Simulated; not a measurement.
Bands of YTl

```yaml
crystal:
  lattice:
    - [3.75100, 0.00000, 0.00000]
    - [0.00000, 3.75100, 0.00000]
    - [0.00000, 0.00000, 3.75100]
  atoms:
    - { symbol: Y, position: [0.50000, 0.50000, 0.50000] }
    - { symbol: Tl, position: [0.00000, 0.00000, 0.00000] }
```

Atom numbers follow the list: Y1, Tl2.

The cell is COD entry 1527195, as deposited and not checked against the literature; nothing was relaxed.

Spin–orbit coupling is left out, though it moves levels of the heavy atoms by tenths of an eV or more.

All numbers below come from an electronic-structure code, DFT, PBE, all-electron LAPW, scalar-relativistic.

The runs use a Γ-centred 11×11×11 k mesh, Fermi–Dirac smearing of 0.08 eV, basis error target 0.25 meV/atom, no spin polarisation.

Points in fractions of the reciprocal vectors of this cell: Γ (0, 0, 0), X (0, 0.5, 0), M (0.5, 0.5, 0), R (0.5, 0.5, 0.5). The path joins them by straight lines in the order Γ–X–M–Γ–R–X–R–M; legs that retrace an earlier one aren't tabulated. Energies are in eV from the Fermi level.

(1) Metal or insulator at this level of theory?

(2) Tabulate bands 29 to 34, counted from the lowest band of the run, along the path.

Answers

(1) No gap opens: metallic or semimetallic.

(2) 
```
k (1/Å)  point  band 29  band 30  band 31  band 32  band 33  band 34
   0.00      Γ    -9.04    -0.16    -0.16     3.08     3.08     3.08
   0.21           -8.84    -0.43    -0.14     2.17     2.17     2.36
   0.42           -8.28    -1.71    -0.09     1.33     1.33     2.49
   0.63           -7.45    -3.31    -0.04     0.78     0.78     3.40
   0.84      X    -6.90    -4.16    -0.02     0.60     0.60     3.39
   1.05           -6.85    -3.90     0.14     0.31     0.78     3.20
   1.26           -6.69    -3.18    -0.40     0.43     1.29     2.81
   1.47           -6.48    -2.19    -1.15     0.33     1.97     2.48
   1.68      M    -6.37    -1.48    -1.48    -0.12     2.36     2.36
   1.97           -6.68    -2.10    -1.30     0.57     1.82     2.49
   2.27           -7.66    -1.61    -0.86     0.71     1.43     2.84
   2.56           -8.65    -0.38    -0.35     1.13     1.92     3.28
   2.86      Γ    -9.04    -0.16    -0.16     3.08     3.08     3.08
   3.22           -8.47    -0.34    -0.34     0.51     2.12     2.12
   3.58           -7.15    -0.97    -0.97    -0.38     1.57     1.57
   3.95           -5.68    -2.04    -2.04    -0.52     2.53     2.59
   4.31      R    -4.32    -2.53    -2.53    -2.53     4.23     4.23
   4.61           -5.36    -2.35    -2.16    -0.84     2.58     2.65
   4.90           -6.33    -2.63    -1.17     1.24     1.42     1.95
   5.20           -6.78    -3.67     0.01     0.31     0.99     2.92
   5.49      X    -6.90    -4.16    -0.02     0.60     0.60     3.39
   6.68      R    -4.32    -2.53    -2.53    -2.53     4.23     4.23
   6.89           -4.98    -2.41    -2.41    -1.48     2.68     3.90
   7.10           -5.75    -2.07    -2.07     0.43     1.18     3.23
   7.31           -6.22    -1.67    -1.67     0.22     2.59     2.62
   7.52      M    -6.37    -1.48    -1.48    -0.12     2.36     2.36
```

Timing: the run behind this (2 atoms in its input) took 32 s of wall time on one thread (processor not recorded). The program was a development build.
